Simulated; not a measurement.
# OF2: the band gap up the ladder of functionals

One table from this session's results is given with a row withheld; the runs are named, their logs left out.

Program: an electronic-structure code. PAW datasets, plane waves. (Simulation; spin polarisation is off.)

**Starting point**

The cell was relaxed beforehand with r2SCAN+rVV10.

It is orthorhombic, Pnma (No. 62); conventional cell a = 9.571 Å, b = 3.087 Å, c = 5.318 Å, 13.09 Å³ an atom. Near O stand 2 F at 1.40 Å; near F stand 1 O at 1.40 Å.

Structure file:

```cif
data_structure
_symmetry_space_group_name_H-M 'Pnma'
_symmetry_Int_Tables_number 62
_cell_length_a 9.5706
_cell_length_b 3.0868
_cell_length_c 5.3179
_cell_angle_alpha 90.000
_cell_angle_beta 90.000
_cell_angle_gamma 90.000
_cell_volume 157.10
loop_
_atom_site_label
_atom_site_type_symbol
_atom_site_symmetry_multiplicity
_atom_site_Wyckoff_symbol
_atom_site_fract_x
_atom_site_fract_y
_atom_site_fract_z
_atom_site_occupancy
O1 O 4 c 0.37923 0.25000 0.92017 1
F1 F 4 c 0.95291 0.25000 0.80808 1
F2 F 4 c 0.23882 0.25000 0.84528 1
```

Set-up of the first run:

File input.yaml:

```yaml
crystal:
  lattice:
    - [9.5705638361, 0.0, 0.0]
    - [0.0, 3.0867866687, 0.0]
    - [0.0, 0.0, 5.3179469323]
  atoms:
    - { symbol: O, position: [0.379232052, 0.25, 0.9201727459] }
    - { symbol: O, position: [0.879232052, 0.25, 0.5798272541] }
    - { symbol: O, position: [0.620767948, 0.75, 0.0798272541] }
    - { symbol: O, position: [0.120767948, 0.75, 0.4201727459] }
    - { symbol: F, position: [0.9529067568, 0.25, 0.8080791898] }
    - { symbol: F, position: [0.4529067568, 0.25, 0.6919208102] }
    - { symbol: F, position: [0.0470932432, 0.75, 0.1919208102] }
    - { symbol: F, position: [0.5470932432, 0.75, 0.3080791898] }
    - { symbol: F, position: [0.2388223852, 0.25, 0.8452784055] }
    - { symbol: F, position: [0.7388223852, 0.25, 0.6547215945] }
    - { symbol: F, position: [0.7611776148, 0.75, 0.1547215945] }
    - { symbol: F, position: [0.2611776148, 0.75, 0.3452784055] }
kpoints:
  mp_grid: { grid: [4, 8, 6] }
  band_path:
    path:
      - [[0.0, 0.0, 0.0], [0.5, 0.0, 0.0], [0.5, 0.5, 0.0], [0.0, 0.5, 0.0], [0.0, 0.0, 0.0], [0.0, 0.0, 0.5], [0.5, 0.0, 0.5], [0.5, 0.5, 0.5], [0.0, 0.5, 0.5], [0.0, 0.0, 0.5]]
      - [[0.5, 0.0, 0.0], [0.5, 0.0, 0.5]]
      - [[0.0, 0.5, 0.0], [0.0, 0.5, 0.5]]
      - [[0.5, 0.5, 0.0], [0.5, 0.5, 0.5]]
    npoints: 10
hamiltonian:
  xc: pbe
scf:
  occupations: { method: fermi_dirac, width: 0.02 }
  n_extra_bands: 7
output:
  forces: true
  stress: true
  eigenvalues: true
```

Steps of the session up to this table: PBE bands along the symmetry lines; r2SCAN; Single point with HSE06; PBE0 at the same geometry.

One table of the session follows, with a row left open; its other results are not shown here.

| level | gap (eV) |
| --- | --- |
| PBE | 2.63 |
| r2SCAN | 3.40 |
| HSE06 | ? |
| PBE0 | 6.35 |

Estimate the missing values for HSE06.

The run gave: gap (eV): 5.54. In the column «gap (eV)» it lies between r2SCAN (3.40) and PBE0 (6.35).

Meshes: PBE 4×8×6, r2SCAN 4×8×6, HSE06 2×6×4, PBE0 2×6×4

What this shows: PBE gives the least gap, 2.63 eV, and PBE0 the largest, 6.35 eV. Against HSE06, PBE is short by 2.91 eV, at 47 % of it, and r2SCAN 61 %. PBE0 lies 0.81 eV above HSE06, which differs from it by screening the long-range exchange.

Caveats from the session: Warnings in the runs' records: stress exchange threshold loose, stress scf threshold loose.

Wall-clock times with 12 atoms in the input: r2SCAN single point, 9.1 s; PBE band structure, 11 s; PBE0 single point, 56 s; HSE06 single point, 60 s. They ran on one NVIDIA H100 GPU, with 2 threads of AMD EPYC 7R13 (Zen 3). Each time covers all that its run computed. The hosts were shared with other jobs. The program was a development build.
